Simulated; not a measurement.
# Epitaxial strain in Ti: moduli and critical thickness

Method: DFT r2SCAN, scalar-relativistic, plane waves, PAW. Run with 500 eV cutoff, 12×12×18 k-mesh, Gaussian smearing of 0.10 eV, no spin polarisation.

Starting point, cell and atoms relaxed:

```
Ti
1.0
     4.56802    0.00000    0.00000
    -2.28401    3.95602    0.00000
     0.00000    0.00000    2.82456
Ti
3
Direct
  0.00000 0.00000 0.00000
  0.33333 0.66667 0.50000
  0.66667 0.33333 0.50000
```

The a-b plane is strained alike in both directions, as on a substrate, while c and the atoms relax within the symmetry that the strain leaves. Stress is positive in compression; energies are free energies at the smearing used, per atom. In a metal the modulus and the response of c depend on the k mesh and the smearing, and in simple metals such as Al they can be off by tens of per cent.

```csv
strain (%),c (Å),σ in plane (GPa),ΔE (meV/atom)
-3.0,2.8627,8.69,26.79
-2.0,2.8488,5.67,11.79
-1.0,2.8361,2.78,2.92
+0.0,2.8246,0.00,0.00
+1.0,2.8140,-2.66,2.86
+2.0,2.8044,-5.20,11.31
+3.0,2.7959,-7.62,25.17
```

**Question.** Get the biaxial modulus twice, from the stresses and from the energies of the innermost pair.

**Answer.** From stress: M = −Δσ/Δε = (2.78 − (-2.66)) / 0.020 = 272 GPa. Two in-plane directions each store σε/2, so the energy density is Mε²: M = (mean ΔE)/(V ε²) = 2.89 meV / (17.014 Å³ × 0.010²) × 0.16022 GPa Å³/meV = 272 GPa. The two agree.

**Question.** How well does Mε², with M from the stresses, predict the outermost points?

**Answer.** 26.0 meV predicted against 26.8 computed at -3.0 %; 26.0 meV predicted against 25.2 computed at +3.0 %. The departures hold terms beyond second order and the noise of the energies.

**Question.** How does c respond, and up to what thickness can a film with 1 % or 2 % misfit stay coherent on a thick substrate?

**Answer.** c answers with ε_c = −0.39 ε. In an isotropic solid that ratio is 2ν/(1 − ν), so ν = r/(2 + r) = 0.16. A film of thickness h stores Mε²h per area, 27.2 mJ/m² per nm at 1 %. The Matthews–Blakeslee balance for pure edge misfit dislocations, h = b/(8πf(1 + ν)) × (ln(h/b) + 1), with b taken as the in-plane vector a = 4.57 Å, solved by iteration, gives 5.4 nm at f = 1 % and 1.9 nm at 2 %. This is an isotropic estimate in which the moduli cancel; the real Burgers vector, glide system, anisotropy and slow kinetics can shift it by a factor of a few, mostly upward.

This form isn't the element's structure at ambient conditions.

Cost: 7 runs of about 16 core-minutes in all, on Arm Neoverse V1 (shared hosts).